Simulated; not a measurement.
A run of the program is set up as follows.

input.yaml

```yaml
crystal:
  lattice:
    - [4.23063406, 0.0, 0.0]
    - [0.0, 4.83044563, 0.0]
    - [0.0, 0.0, 3.66443496]
  atoms:
    - { symbol: S, position: [0.5, 0.5, 0.65472022] }
    - { symbol: S, position: [0.0, 0.0, 0.34525177] }
    - { symbol: S, position: [0.5, 0.0, 0.55686382] }
    - { symbol: Mg, position: [0.0, 0.5, 0.10983519] }
hamiltonian:
  xc: pbesol
  pseudopotentials: { kind: paw }
kpoints:
  mp_grid: { grid: [6, 6, 7] }
scf:
  occupations: { method: fermi_dirac, width: 0.05 }
output:
  forces: true
  stress: true
  eigenvalues: true
relax:
  f_tol: 0.01
  max_steps: 40
  cell: { stress_tol: 0.05 }
```

Potentials or basis: built-in PAW.

Launch:

```console
$ dft run input.yaml --threads 2 --pin off --max-ram 5632MiB --backend cpu --events-out ev --progress --plain --runs-dir out
```

Question: Estimate the relaxed cell.

Answer: a = 4.199 Å, b = 4.784 Å, c = 3.626 Å, α = 90.00°, β = 90.00°, γ = 90.00°.

Question: What does it give for the relaxed volume?

Answer: 18.21 Å³/atom.

The path:
| step | energy change (eV) | largest force (eV/Å) | volume (Å³) |
| --- | --- | --- | --- |
| 1 | 0.0000 | 0.0584 | 74.89 |
| 2 | -0.0111 | 0.1062 | 72.91 |
| 3 | -0.0130 | 0.0347 | 72.82 |
| 4 | -0.0132 | 0.0242 | 72.79 |
| 5 | -0.0134 | 0.0089 | 72.84 |
| 6 | -0.0134 | 0.0015 | 72.86 |
| 7 | -0.0134 | 0.0015 | 72.86 |

Caveat: the plane-wave basis is chosen anew once the cell has moved, so the energies of steps on either side of that aren't comparable; the PAW data sets come from PBE, with cores solved anew for the run's functional, which leaves a small shift of forces and pressure.

Run time: the PBEsol cell relaxation behind this (4 atoms in its input) needed 29 s on 2 threads of Arm Neoverse V2, with a peak memory of 0.4 GiB. The host was shared, so the time is rough. The program was a development build.
